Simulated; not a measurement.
Crystal: YSb.

```
Sb Y
1.0
     0.00000    3.09500    3.09500
     3.09500    0.00000    3.09500
     3.09500    3.09500    0.00000
Sb Y
1 1
Direct
  0.00000 0.00000 0.00000
  0.50000 0.50000 0.50000
```

| Property | Result |
| --- | --- |
| Program | unnamed code |
| Task | relaxation of cell and atoms |
| Functional | PBE |
| Dispersion | D3(BJ) |
| Potentials or basis | built-in PAW |
| Cutoff | 420 eV (not typed: the program's choice for these potentials) |
| k mesh | 8 × 8 × 8 |
| Occupations | fermi-dirac, width 0.05 eV |
| Spin | no spin polarisation |

At the start: volume 29.65 Å³/atom.

Problem. Where does the relaxation end?

Solution. It ends after 5 steps and the volume is 28.73 Å³/atom (-3.1 %); space group Fm-3m (No. 225, to 0.05 Å).

Step by step:
| step | energy change (eV) | largest force (eV/Å) | volume (Å³) |
| --- | --- | --- | --- |
| 1 | 0.0000 | 0.0000 | 59.29 |
| 2 | -0.0046 | 0.0000 | 56.09 |
| 3 | -0.0114 | 0.0000 | 57.53 |
| 4 | -0.0115 | 0.0000 | 57.47 |
| 5 | -0.0112 | 0.0000 | 57.47 |

Final structure:
```xyz
2
Lattice="0.0000 3.0629 3.0629 3.0629 0.0000 3.0629 3.0629 3.0629 0.0000" Properties=species:S:1:pos:R:3 pbc="T T T"
Sb    0.0000    0.0000    0.0000
Y     3.0629    3.0629    3.0629
```

Caveat: the plane-wave basis is chosen anew once the cell has moved, so the energies of steps on either side of that aren't comparable; pairwise dispersion overbinds metals, which lowers pressure and volume.

A run of the PBE+D3(BJ) cell relaxation behind this (2 atoms in its input) needed 5.3 s of wall time on 2 threads of Arm Neoverse V1, with a peak memory of 0.35 GiB. The command was `dft run input.yaml --threads 2 --pin off --max-ram 5632MiB --backend cpu --events-out ev --progress --plain --runs-dir out`. The host was shared, and the program was a development build.
